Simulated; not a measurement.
Sn: equation of state with r2SCAN

Sn:

```
CELL_PARAMETERS angstrom
0.00000 3.23334 3.23334
3.23334 0.00000 3.23334
3.23334 3.23334 0.00000
ATOMIC_POSITIONS crystal
Sn 0.75000 0.75000 0.75000
Sn 0.50000 0.50000 0.50000
```

This isn't the form of Sn at room conditions, which is tetragonal (white tin).

| Item | Value |
| --- | --- |
| Program | unnamed code |
| Task | equation of state |
| Functional | r2SCAN |
| Potentials or basis | all-electron LAPW, scalar-relativistic |
| Basis error allowed | 0.001 eV/atom |
| k mesh | 7 × 7 × 7 |
| Occupations | fermi-dirac, width 0.05 eV |
| Spin | no spin polarisation |

```json
{"Equilibrium volume": "35.41 Å³/atom", "Bulk modulus": "44 GPa", "Pressure derivative of the bulk modulus": "4.4 (rough: it moves with the points fitted)"}
```

Energy against volume, from the lowest point:
```tsv
volume (Å³/atom)	energy (meV/atom)
31.775	61.33
32.451	39.06
33.127	22.26
33.803	10.48
34.479	3.21
35.155	0.00
35.831	0.37
```

All runs of the series together: 2 min on 1 thread of Intel(R) Xeon(R) Processor @ 2.50GHz (Skylake/Cascade Lake), with other jobs on the host.

Zero-point motion and thermal expansion aren't in these numbers.
